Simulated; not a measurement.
**PbS: stiffness from a series of strains**

```yaml
crystal:
  lattice:
    - [2.94050, -2.90000, 0.00000]
    - [2.94050, 2.90000, 0.00000]
    - [-1.08005, 0.00000, 11.70929]
  atoms:
    - { symbol: Pb, position: [0.77560, 0.77560, 0.63638] }
    - { symbol: Pb, position: [0.22440, 0.22440, 0.36362] }
    - { symbol: S, position: [0.26840, 0.26840, 0.59860] }
    - { symbol: S, position: [0.73160, 0.73160, 0.40140] }
```

Atom numbers follow the list: Pb1, Pb2, S3, S4.

The cell is COD entry 2106944, as deposited and not checked against the literature; nothing was relaxed.

Spin–orbit coupling is left out, though it moves levels of the heavy atoms by tenths of an eV or more.

Computed with DFT, PBEsol, all-electron LAPW, scalar-relativistic.

The runs use a Γ-centred 7×7×3 k mesh, Fermi–Dirac smearing of 0.01 eV, basis error target 0.5 meV/atom, no spin polarisation.

The strain is applied along the Cartesian axes of the cell as listed (γ is the engineering shear, twice εxy = εyz = εzx). Fractional coordinates are held (clamped ions).

σ is the change of stress from the unstrained cell, whose pressure is -1.07 GPa (positive in compression); in σ tension is positive, so slopes are stress–strain coefficients at that pressure.

Only quantities that a quadratic follows smoothly over the whole series are listed; rougher ones are left out.

| γ | σxy (GPa) | σyz (GPa) |
| --- | --- | --- |
| -0.0300 | -0.35 | -0.17 |
| -0.0200 | -0.23 | -0.11 |
| -0.0100 | -0.12 | -0.06 |
| 0.0000 | 0.00 | 0.00 |
| 0.0200 | 0.24 | 0.12 |
| 0.0300 | 0.36 | 0.18 |

(1) Fit the series and read off the stiffness at zero strain.

(2) One run, at γ = 0.0100, is withheld. Predict its row.

Results:

(1) Least-squares fits y = p0 + p1 x + p2 x² to the rows give σxy (GPa): p1 = 11.8, p2 = 6.3; σyz (GPa): p1 = 5.82, p2 = 6.3.

(2) The fits give 0.12, 0.06; the run gave 0.12, 0.06.

Cost: 7 timed runs behind this (inputs of 4 atoms) needed 2.7 to 6.1 min of wall time each (median 2.8 min), on one thread of Arm Neoverse V1 or Arm Neoverse V2. Launch command: `dft run input.yaml --threads 1 --pin off --max-ram 6144MiB --backend cpu --events-out ev --progress --plain --runs-dir out`. The hosts were shared, and the program was a development build.
